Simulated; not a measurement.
# TiCdO3: two electronic states of one cell

Aim: solve TiCdO3 (a crystal from a database, its volume scaled a little) from each of its saved states, at one geometry and mesh, and see which is lowest and how they differ.

Program: an electronic-structure code. Level of theory: DFT, r2SCAN, with U_eff = 5.89 eV on Ti d, plane waves, PAW. These are calculated values, not measurements.

### Step 1. The cell

It takes space group Pm-3m (No. 221, cubic). The conventional cell has a = 3.804 Å, b = 3.804 Å, c = 3.804 Å, α = 90.00°, β = 90.00°, γ = 90.00°. Cd (site symmetry m-3m) has 6 O at 1.90 Å as nearest neighbours. Ti (site symmetry m-3m) is surrounded by 12 O at 2.69 Å. Around O (site symmetry 4/mmm) lie 2 Cd at 1.90 Å and 4 Ti at 2.69 Å.

Symmetry-reduced, conventional setting; the input below types the cell that was run:

```cif
data_structure
_symmetry_space_group_name_H-M 'Pm-3m'
_symmetry_Int_Tables_number 221
_cell_length_a 3.8036
_cell_length_b 3.8036
_cell_length_c 3.8036
_cell_angle_alpha 90.000
_cell_angle_beta 90.000
_cell_angle_gamma 90.000
_cell_volume 55.03
loop_
_atom_site_label
_atom_site_type_symbol
_atom_site_symmetry_multiplicity
_atom_site_Wyckoff_symbol
_atom_site_fract_x
_atom_site_fract_y
_atom_site_fract_z
_atom_site_occupancy
Cd1 Cd 1 a 0.00000 0.00000 0.00000 1
Ti1 Ti 1 b 0.50000 0.50000 0.50000 1
O1 O 3 d 0.00000 0.00000 0.50000 1
```

The states: A, Ti3 up, Ti4 up (collinear spin); B, Ti3 up, Ti4 down (collinear spin). Each run reads its own saved solution as saved_state.

### Step 2. State A: the run

The input, input.yaml:

```yaml
crystal:
  lattice:
    - [3.80357551, 0.0, 0.0]
    - [0.0, 7.60715102, 0.0]
    - [0.0, 0.0, 3.80357551]
  atoms:
    - { symbol: Cd, position: [0.0, 0.0, 0.0] }
    - { symbol: Cd, position: [0.0, 0.5, 0.0] }
    - { symbol: Ti, position: [0.5, 0.25, 0.5] }
    - { symbol: Ti, position: [0.5, 0.75, 0.5] }
    - { symbol: O, position: [0.0, 0.0, 0.5] }
    - { symbol: O, position: [0.0, 0.5, 0.5] }
    - { symbol: O, position: [0.5, 0.0, 0.0] }
    - { symbol: O, position: [0.5, 0.5, 0.0] }
    - { symbol: O, position: [0.0, 0.25, 0.0] }
    - { symbol: O, position: [0.0, 0.75, 0.0] }
kpoints:
  mp_grid: { grid: [6, 3, 6], shift: [0, 0, 0] }
  band_path:
    path:
      - [0.0, 0.0, 0.0]
      - [0.0, 1.0, 0.0]
      - [0.5, 1.0, 0.0]
      - [0.0, 0.0, 0.0]
      - [0.5, 1.0, 0.5]
      - [0.0, 1.0, 0.0]
      - [0.5, 1.0, 0.5]
      - [0.5, 1.0, 0.0]
    npoints: 10
magnetization:
  spin_polarized: true
scf:
  occupations: { method: fermi_dirac, width: 0.0925 }
  lower_state_search: "off"
  max_iter: 200
hamiltonian:
  pseudopotentials: { kind: paw }
  xc: r2scan
  hubbard:
    projectors: all-electron-ortho-atomic
    sites: [{ species: Ti, l: d, u_eff: 5.89 }]
basis:
  ecutwfc: 500
  fft_grid_basis: typed
output:
  forces: true
  stress: true
  eigenvalues: true
  bader: true
  populations: true
  elf: true
  write_potential: true
  volumetric_format: npy
  dos:
    e_range: [-12, 8]
    de: 0.05
    projected: { site_lists: { Cd: [Cd], O: [O], Ti: [Ti] } }
  write_density: true
checkpoint:
  read: saved_state
```

Launch:

```console
$ dft run input.yaml --threads 2 --pin off --max-ram 5120MiB --backend cpu --events-out ev --progress --plain --runs-dir out
```

Output (excerpt; [...] marks lines left out):

```text
Warning: RAYON_NUM_THREADS=2 ignored (pool sized by the plan → 2); use --threads N
Cd: projections on atomic orbitals take those of the free atom [Ar 3d10] 4s2 4p6 4d10 5s2, of charge +0.00 (hamiltonian.pseudopotentials.projection_atoms); the dataset's partial waves leave at most 1.3e-5 of an orbital's norm unspanned inside its sphere
Ti: projections on atomic orbitals take those of the free atom [Ne] 3s2 3p6 3d2 4s2, of charge +0.00 (hamiltonian.pseudopotentials.projection_atoms); the dataset's partial waves leave at most 4.1e-7 of an orbital's norm unspanned inside its sphere
O: projections on atomic orbitals take those of the free atom [He] 2s2 2p4, of charge +0.00 (hamiltonian.pseudopotentials.projection_atoms); the dataset's partial waves leave at most 1.9e-8 of an orbital's norm unspanned inside its sphere
band count auto-derived: 62 (N_el = 100.0; filled up to band 50; 60 by the electrons, moments and atoms)
[...]
Pseudopotentials: kind: paw
Pseudopotential: Cd, paw, valence charge 20, recommended cutoff 500 eV (meta_gga), Cd.paw
Pseudopotential: Ti, paw, valence charge 12, recommended cutoff 500 eV (meta_gga), Ti.paw
Pseudopotential: O, paw, valence charge 6, recommended cutoff 500 eV (meta_gga), O.paw
Functional definition: r2SCAN
[...]
Crystal: 10 atoms, lattice volume = 110.054 Å³
Basis set: ecut = 500 eV, 2771 PW (Γ), exchange–correlation on 120×240×120 points (64 copies of the dense FFT grid, shifted against one another)
[...]
  atom   4  Ti    -0.00000000     0.00000000     0.00000000
  atom   5  O      0.00000000     0.00000000     0.00000000
  atom   6  O      0.00000000     0.00000000     0.00000000
  atom   7  O      0.00000000     0.00000000     0.00000000
  atom   8  O      0.00000000     0.00000000     0.00000000
[...]
--- Stress (GPa, compression-positive) ---
       36.670533       0.000000       0.000000
        0.000000      36.670637      -0.000000
        0.000000      -0.000000      36.670533
  P = ⅓ Tr σ = 36.6706 GPa (366.706 kbar)
--- Band table (eV; the first three rows and the last of 40) ---
[...]
Occupation matrices written to <dir>
--- Löwdin populations: 10 sites ---
  site symbol       q [e]    m [muB]
     0     Cd     17.9951     0.0000
     1     Cd     17.9951     0.0000
     2     Ti     10.6530     1.9464
     3     Ti     10.6530     1.9464
     4      O      7.0229    -0.0141
     5      O      7.0229    -0.0141
     6      O      7.0229    -0.0141
     7      O      7.0229    -0.0141
     8      O      7.0229    -0.0141
     9      O      7.0229    -0.0141
  spilling = 0.005667 (of n_electrons = 100.000000)
--- Bader charges: 10 sites ---
  site symbol  charge [e]  shift [e]    m [muB]
     0     Cd      1.7372     0.0151     0.0002
     1     Cd      1.7372     0.0151     0.0002
     2     Ti      1.7256     0.0016     1.8449
     3     Ti      1.7256     0.0016     1.8449
     4      O     -1.1543     0.0056     0.0230
     5      O     -1.1543     0.0056     0.0230
     6      O     -1.1543     0.0056     0.0230
     7      O     -1.1543     0.0056     0.0230
     8      O     -1.1543     0.0056     0.0230
     9      O     -1.1543     0.0056     0.0230
  estimated error of the sums over rays = 3.1e-4 e
```

Wall time 62 s (2 threads of Intel Xeon 6975P-C (Granite Rapids), shared host); peak memory 1.3 GiB.

### Step 3. State A: levels and charges

States per cell by energy window, from dos.tsv and pdos.tsv (tetrahedra; eV from the Fermi level):

```
from    to  total    up  down  Cd d   O p  Ti d
-8.0  -7.0   1.64  0.82  0.82  0.82  0.60  0.01
-7.0  -6.0   0.88  0.44  0.44  0.30  0.44  0.00
-6.0  -5.0   1.92  0.96  0.96  0.08  1.62  0.02
-5.0  -4.0   2.04  1.16  0.89  0.12  1.67  0.14
-4.0  -3.0   6.70  4.40  2.30  0.77  4.22  1.07
-3.0  -2.0   8.28  3.73  4.55  0.77  6.05  0.98
-2.0  -1.0   9.88  4.83  5.05  0.43  8.37  0.91
-1.0   0.0   6.22  4.37  1.85  0.43  4.38  1.22
 0.0   1.0   1.56  0.85  0.71  0.32  1.07  0.08
 1.0   2.0   1.48  0.75  0.74  0.37  1.05  0.01
 2.0   3.0   1.10  0.55  0.55  0.28  0.79  0.00
 3.0   4.0   0.01  0.01  0.00  0.00  0.00  0.00
 4.0   5.0   0.20  0.19  0.01  0.00  0.02  0.03
```

By element, from the tables in the log (a charge is positive for electrons lost): Löwdin charges also hold the electrons that the projection spills.

```
element  atoms  Bader charge (e)  Bader volume (Å³)  Löwdin charge (e)  Bader moment, size (μB)
     Cd      2             +1.74                8.8              +2.00                     0.00
     Ti      2             +1.73               12.0              +1.35                     1.84
      O      6             -1.15               11.4              -1.02                     0.02
```

The Löwdin projection spills 0.6 % of the electrons and depends on the orbitals chosen; where it disagrees with Bader's partition, neither is an observable.

Occupation eigenvalues of the Hubbard shells:

```
atom  shell  spin               eigenvalues
 Ti3      d    up  0.05 0.05 0.05 0.98 0.98
 Ti3      d  down  0.03 0.03 0.04 0.04 0.04
 Ti4      d    up  0.05 0.05 0.05 0.98 0.98
 Ti4      d  down  0.03 0.03 0.04 0.04 0.04
```

The main site moments: Ti3 up, Ti4 up.

### Step 4. Run from state B

The input, input.yaml:

```yaml
crystal:
  lattice:
    - [3.80357551, 0.0, 0.0]
    - [0.0, 7.60715102, 0.0]
    - [0.0, 0.0, 3.80357551]
  atoms:
    - { symbol: Cd, position: [0.0, 0.0, 0.0], spin: 0.0 }
    - { symbol: Cd, position: [0.0, 0.5, 0.0], spin: 0.0 }
    - { symbol: Ti, position: [0.5, 0.25, 0.5], spin: 1.0 }
    - { symbol: Ti, position: [0.5, 0.75, 0.5], spin: -1.0 }
    - { symbol: O, position: [0.0, 0.0, 0.5], spin: 0.0 }
    - { symbol: O, position: [0.0, 0.5, 0.5], spin: 0.0 }
    - { symbol: O, position: [0.5, 0.0, 0.0], spin: 0.0 }
    - { symbol: O, position: [0.5, 0.5, 0.0], spin: 0.0 }
    - { symbol: O, position: [0.0, 0.25, 0.0], spin: 0.0 }
    - { symbol: O, position: [0.0, 0.75, 0.0], spin: 0.0 }
kpoints:
  mp_grid: { grid: [6, 3, 6], shift: [0, 0, 0] }
magnetization:
  spin_polarized: true
scf:
  occupations: { method: fermi_dirac, width: 0.0925 }
  lower_state_search: "off"
  max_iter: 200
hamiltonian:
  pseudopotentials: { kind: paw }
  xc: r2scan
  hubbard:
    projectors: all-electron-ortho-atomic
    sites: [{ species: Ti, l: d, u_eff: 5.89 }]
basis:
  ecutwfc: 500
  fft_grid_basis: typed
output:
  forces: true
  stress: true
  eigenvalues: true
  bader: true
  populations: true
  elf: true
  write_potential: true
  volumetric_format: npy
  dos:
    e_range: [-12, 8]
    de: 0.05
    projected: { site_lists: { Cd: [Cd], O: [O], Ti: [Ti] } }
  write_density: true
checkpoint:
  read: saved_state
```

Launch:

```console
$ dft run input.yaml --threads 2 --pin off --max-ram 5120MiB --backend cpu --events-out ev --progress --plain --runs-dir out
```

Output (excerpt; [...] marks lines left out):

```text
Warning: RAYON_NUM_THREADS=2 ignored (pool sized by the plan → 2); use --threads N
Cd: projections on atomic orbitals take those of the free atom [Ar 3d10] 4s2 4p6 4d10 5s2, of charge +0.00 (hamiltonian.pseudopotentials.projection_atoms); the dataset's partial waves leave at most 1.3e-5 of an orbital's norm unspanned inside its sphere
Ti: projections on atomic orbitals take those of the free atom [Ne] 3s2 3p6 3d2 4s2, of charge +0.00 (hamiltonian.pseudopotentials.projection_atoms); the dataset's partial waves leave at most 4.1e-7 of an orbital's norm unspanned inside its sphere
O: projections on atomic orbitals take those of the free atom [He] 2s2 2p4, of charge +0.00 (hamiltonian.pseudopotentials.projection_atoms); the dataset's partial waves leave at most 1.9e-8 of an orbital's norm unspanned inside its sphere
[...]
Pseudopotentials: kind: paw
[...]
Occupation matrices written to <dir>
--- Löwdin populations: 10 sites ---
  site symbol       q [e]    m [muB]
     0     Cd     17.9929     0.0000
     1     Cd     17.9929     0.0000
     2     Ti     10.6562     1.9469
     3     Ti     10.6562    -1.9469
     4      O      7.0245     0.0000
     5      O      7.0245     0.0000
     6      O      7.0245     0.0000
     7      O      7.0245     0.0000
     8      O      7.0187    -0.0134
     9      O      7.0187     0.0134
  spilling = 0.005664 (of n_electrons = 100.000000)
--- Bader charges: 10 sites ---
  site symbol  charge [e]  shift [e]    m [muB]
     0     Cd      1.7393     0.0151     0.0000
     1     Cd      1.7393     0.0151     0.0000
     2     Ti      1.7215     0.0016     1.8460
     3     Ti      1.7215     0.0016    -1.8460
     4      O     -1.1555     0.0056     0.0000
     5      O     -1.1555     0.0056     0.0000
     6      O     -1.1555     0.0056     0.0000
     7      O     -1.1555     0.0056     0.0000
     8      O     -1.1498     0.0056     0.0230
     9      O     -1.1498     0.0056    -0.0230
  estimated error of the sums over rays = 3.1e-4 e
```

Wall time 48 s (2 threads of Intel Xeon 6975P-C (Granite Rapids), shared host); peak memory 0.98 GiB.

### Step 5. What state B looks like

States per cell by energy window, from dos.tsv and pdos.tsv (tetrahedra; eV from the Fermi level):

```
from    to  total    up  down  Cd d   O p  Ti d
-8.0  -7.0   1.72  0.86  0.86  0.89  0.61  0.01
-7.0  -6.0   0.89  0.44  0.44  0.31  0.42  0.00
-6.0  -5.0   1.77  0.89  0.89  0.09  1.47  0.02
-5.0  -4.0   1.96  0.98  0.98  0.09  1.69  0.06
-4.0  -3.0   6.50  3.25  3.25  0.74  4.00  1.16
-3.0  -2.0   7.45  3.73  3.73  0.76  5.56  0.66
-2.0  -1.0  10.61  5.31  5.31  0.47  8.86  1.08
-1.0   0.0   6.79  3.40  3.40  0.45  4.79  1.35
 0.0   1.0   1.50  0.75  0.75  0.29  1.03  0.09
 1.0   2.0   1.45  0.72  0.72  0.35  1.02  0.01
 2.0   3.0   1.23  0.61  0.61  0.31  0.88  0.00
 3.0   4.0   0.00  0.00  0.00  0.00  0.00  0.00
 4.0   5.0   0.15  0.07  0.07  0.00  0.01  0.01
```

Gathered by element (positive charge: electrons given up): Löwdin charges also hold the electrons that the projection spills.

```
element  atoms  Bader charge (e)  Bader volume (Å³)  Löwdin charge (e)  Bader moment, size (μB)
     Cd      2             +1.74                8.8              +2.01                     0.00
     Ti      2             +1.72               12.1              +1.34                     1.85
      O      6    -1.16 to -1.15               11.4     -1.03 to -1.02             0.00 to 0.02
```

Löwdin charges rest on a small set of atomic orbitals that misses 0.6 % of the electrons, so they need not add up to the cell's charge and can differ from Bader's even in sign.

Eigenvalues of the corrected shells' occupation matrices:

```
atom  shell  spin               eigenvalues
 Ti3      d    up  0.05 0.05 0.05 0.98 0.99
 Ti3      d  down  0.03 0.03 0.04 0.04 0.04
 Ti4      d    up  0.03 0.03 0.04 0.04 0.04
 Ti4      d  down  0.05 0.05 0.05 0.98 0.99
```

The main site moments: Ti3 up, Ti4 down.

### Step 6. Results

```
state  free energy (meV/atom)  largest site moment (μB)  size of the net moment (μB/cell)  gap (eV)  pressure (GPa)  largest force (eV/Å)  SCF cycles
    A                     0.0                      1.70                              3.83     metal            36.7                  0.00           9
    B                     0.9                      1.71                              0.00     metal            36.6                  0.00          11
```

What this shows: States A and B are level within 1 meV per atom.
